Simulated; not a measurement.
# GaP: how the axes shrink under pressure

GaP, P6_3mc, a = 3.842 Å, c = 6.337 Å. This isn't the usual stable structure of the compound. The program: r2SCAN, PAW, 500 eV, Γ-centred 12×12×4 mesh on 4 atoms, Gaussian smearing 0.02 eV; no spin polarisation. Cell and atoms are relaxed at each pressure, and no other structure is tried; the real crystal is known to change phase within this range, so the rows at high pressure are metastable. y = 100 ln(c/c0) with c0 = 6.3374 Å, so nearly a change in per cent. The pressures are the targets, met within 0.04 GPa.

| P (GPa) | y | 100 ln(a/a0) |
| --- | --- | --- |
| -1.0 | ? | ? |
| 0.0 | 0.00 | 0.00 |
| 1.0 | -0.36 | -0.35 |
| 4.0 | -1.31 | -1.43 |
| 12.0 | -3.44 | -3.70 |
| 25.0 | -5.91 | -6.55 |
| 50.0 | -9.06 | -10.56 |
| 90.0 | -11.64 | -15.43 |

Problem. Fit y = c1 P + c2 P² to the other rows, give the linear compressibility along c, and predict the missing y.

Solution. Least squares on the rows shown. y = −0.2669 P + 0.001541 P². The linear compressibility along c is −c1/100 = 2.67 per TPa, against 2.84 along a from the same fit to the last column (its missing entry is 0.41): the crystal is about as stiff along both at low pressure, though at 90 GPa 100 ln(a/a0) is -15.4 and y -11.6. The runs next to zero pressure give 3.55 and 3.95, so a parabola over the whole range misstates the start. With a term in P³ added, the coefficient of P becomes -0.3220, 21 % more, which shows how far this figure hangs on the form. At P = -1.0 the fit asked for gives 0.27. The run gave 0.33, so the fit is 0.06 too low, within the rms miss on the fitted rows (0.30): the form describes this series only roughly. The parabola turns at P = 86.6, between the two outer rows, which can neither show nor exclude a turn there.

Where the gap has closed, the smearing of 0.02 eV or less is narrow for a metal on this mesh. The mesh isn't the same in all rows (12×12×4, 12×12×6).

Cost: 14 of the runs behind this (inputs of 4 atoms) took 32 s to 2.5 min of wall time each (median 63 s), on one thread of Arm Neoverse V1 or Intel Xeon 6975P-C (Granite Rapids). Among them: r2SCAN cell relaxation, 32 s. Launch command: `dft run input.yaml --threads 1 --pin off --max-ram 2560MiB --backend cpu --events-out ev --progress --plain --runs-dir out`. The hosts were shared, so the times are rough. The program was a development build.
